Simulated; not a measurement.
## Na₂Al₂B₂O₇: field gradients at two levels of theory

Cell: a Materials Project structure (computed, not necessarily an observed phase), atoms as given.

```
Na Al B O
1.0
     4.87257    0.00000    0.00000
    -2.43629    4.21977    0.00000
     0.00000    0.00000   15.59451
Na Al B O
4 4 4 14
Direct
  0.00000 0.00000 0.25000
  0.00000 0.00000 0.50000
  0.00000 0.00000 0.00000
  0.00000 0.00000 0.75000
  0.33333 0.66667 0.63880
  0.66667 0.33333 0.13880
  0.33333 0.66667 0.86120
  0.66667 0.33333 0.36120
  0.66667 0.33333 0.89588
  0.33333 0.66667 0.39588
  0.33333 0.66667 0.10412
  0.66667 0.33333 0.60412
  0.96070 0.60559 0.89593
  0.39442 0.03930 0.60407
  0.96070 0.35512 0.60407
  0.35512 0.39442 0.39593
  0.03930 0.64488 0.39593
  0.64488 0.03930 0.89593
  0.60559 0.64488 0.10407
  0.03930 0.39442 0.10407
  0.35512 0.96070 0.10407
  0.64488 0.60559 0.60407
  0.39442 0.35512 0.89593
  0.60559 0.96070 0.39593
  0.66667 0.33333 0.25000
  0.33333 0.66667 0.75000
```

Atoms are numbered from 1 in the order listed; like atoms form one site, named after its first atom.

First run. The numbers come from a DFT calculation (PBE, plane waves and PAW, scalar-relativistic, 420 eV cutoff, Γ-centred 6×6×2 k-points, Fermi–Dirac smearing 0.02 eV).

```csv
site,atom,V_zz (10²¹ V/m²),η
Na1,1,-0.095,0.00
Na2,2,-0.95,0.00
Al,5,-0.36,0.00
B,9,2.50,0.00
O13,13,6.78,0.68
O25,25,3.53,0.00
```

Second run. The same atoms and settings, except that the functional is r2SCAN and the cutoff is 500 eV.

**Question.** What does the second run give?

**Answer.** 

| site | atom | V_zz | η | change of V_zz |
| --- | --- | --- | --- | --- |
| Na1 | 1 | -0.085 | 0.00 | +0.01 |
| Na2 | 2 | -0.97 | 0.00 | -0.02 |
| Al | 5 | -0.37 | 0.00 | -0.01 |
| B | 9 | 2.64 | 0.00 | +0.14 |
| O13 | 13 | 6.79 | 0.71 | +0.01 |
| O25 | 25 | 3.21 | 0.00 | -0.32 |

The largest change of V_zz is on O25, from 3.53 to 3.21. In per cent, |V_zz| changes by +2 on Na, +6 on B, -9 to 0 on O (all sites that start above 0.5).

For the second run: With these PAW files V_zz is typically within 2 to 3 % of all-electron values, but misses above 10 % occur on Al.

Run times: of two timed runs behind this (inputs of 26 atoms), the shorter took 59 s of wall time and the longer 95 s, on one thread of Arm Neoverse V1. Launch command: `dft run input.yaml --threads 1 --pin off --max-ram 2560MiB --backend cpu --events-out ev --progress --plain --runs-dir out`. The hosts were shared, so the times are rough. The program was a development build.
